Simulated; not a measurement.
**ZrOs: enthalpy against pressure**

ZrOs, Pm-3m, a = 3.247 Å. The structure is a COD entry; whether it is the stable form wasn't checked. The program: PBEsol, PAW, 420 eV, Γ-centred 14×14×14 mesh on 2 atoms, Gaussian smearing 0.10 eV; no spin polarisation. Cell and atoms are relaxed at each pressure, and no other structure is tried, so the rows at high pressure may lie past a change of phase. y is the enthalpy over the state at zero pressure; there V0 = 17.121 Å³/atom. The pressures are the targets, met within 0.02 GPa.

| P (GPa) | y (eV/atom) |
| --- | --- |
| -3.0 | -0.3228 |
| 0.0 | 0.0000 |
| 3.0 | 0.3186 |
| 8.0 | 0.8409 |
| 15.0 | 1.5554 |
| 30.0 | ? |
| 60.0 | 5.7976 |

Question: Fit y = c1 P + c2 P² + c3 P³ to the other rows, say what c1 and c2 mean, and predict the missing value.

Answer: Least squares on the rows shown. y = 0.10688 P − 0.00022635 P² + 9.2500×10⁻⁷ P³. Since dH/dP = V, c1 is V0: 0.10688 eV/GPa × 160.2 = 17.122 Å³ against 17.121; c2 = −V0/(2B0) gives B0 = 236 GPa, where a Birch–Murnaghan fit to the volumes of the same runs (not shown) gives 227 GPa. At P = 30.0 the fit asked for gives 3.0277 eV/atom. The run gave 3.0299 eV/atom, so the fit is 0.0022 eV/atom too low, 0.036 % of the span of the series, against an rms of 0.00010 eV/atom on the fitted rows. With a term in P⁴ added, a fit to the same known rows predicts 3.0303 eV/atom, so most of the miss is curvature that the known rows already hold.

Spin–orbit coupling is left out, which can shift energies with elements as heavy as these.

Run times: 7 of the runs behind this (inputs of 2 atoms) took 14 to 23 s of wall time each (median 16 s), on one thread of Arm Neoverse V1 or Arm Neoverse V2. For example: PBEsol cell relaxation, 22 s. Launch command: `dft run input.yaml --threads 1 --pin off --max-ram 2560MiB --backend cpu --events-out ev --progress --plain --runs-dir out`. The hosts were shared, and the program was a development build.
